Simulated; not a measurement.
Rb2MgH4 — 25Mg NMR of the central transition

Cell: a computed structure from the Materials Project (it need not be an observed phase), taken as it stands.

Space group Pnma (No. 62); a = 8.7703, b = 8.2496, c = 10.6360 Å.

| site | Wyckoff | site symmetry | x | y | z |
| --- | --- | --- | --- | --- | --- |
| Rb1 | 4c | .m. | 0.9894 | 0.7500 | 0.7608 |
| Rb2 | 4c | .m. | 0.2437 | 0.2500 | 0.8332 |
| Mg | 4c | .m. | 0.2409 | 0.2500 | 0.4860 |
| H13 | 4c | .m. | 0.0499 | 0.2500 | 0.5579 |
| H14 | 4c | .m. | 0.0936 | 0.7500 | 0.0920 |
| H15 | 8d | 1 | 0.2435 | 0.5838 | 0.8648 |

One atom of each set is listed.

The numbers come from a DFT calculation (PBE, plane waves and PAW (field gradients read without the response of the frozen cores, which leaves them typically 4 to 6 % off), scalar-relativistic, 420 eV cutoff, Γ-centred 3×4×3 k-points, Fermi–Dirac smearing 0.02 eV).

25Mg has I = 5/2 and Q = 199.4 mb (Pyykkö 2018); at 23.5 T its Larmor frequency is ν₀ = 61.3 MHz. Only the quadrupole interaction is simulated: positions count from each site's isotropic chemical shift, and shift anisotropy, dipolar and J coupling are left out.

(1) Give C_Q, η, the quadrupolar product P_Q = |C_Q|(1 + η²/3)^½, the second-order isotropic shift and the breadth of the pattern (static powder) for each Mg site.

## Answers

(1) 

| site | first shell | C_Q (MHz) | η | P_Q (MHz) | δ_QIS (ppm) | breadth (kHz) |
| --- | --- | --- | --- | --- | --- | --- |
| Mg | 4 H at 1.84–1.89 Å | 6.57 | 0.40 | 6.74 | -72.6 | 29.9 |

δ_QIS = −(ν_Q²/30ν₀²)[I(I+1) − 3/4](1 + η²/3) × 10⁶ ppm with ν_Q = 3|C_Q|/[2I(2I−1)]; it falls as 1/B₀² in ppm, and the breadth as 1/B₀ in kHz.

Time and hardware: the run behind this (28 atoms in its input) took 78 s (wall time) on one thread of Arm Neoverse V1. Command: `dft run input.yaml --threads 1 --pin off --max-ram 2560MiB --backend cpu --events-out ev --progress --plain --runs-dir out`. The host was shared, so the time is rough. The program was a development build.
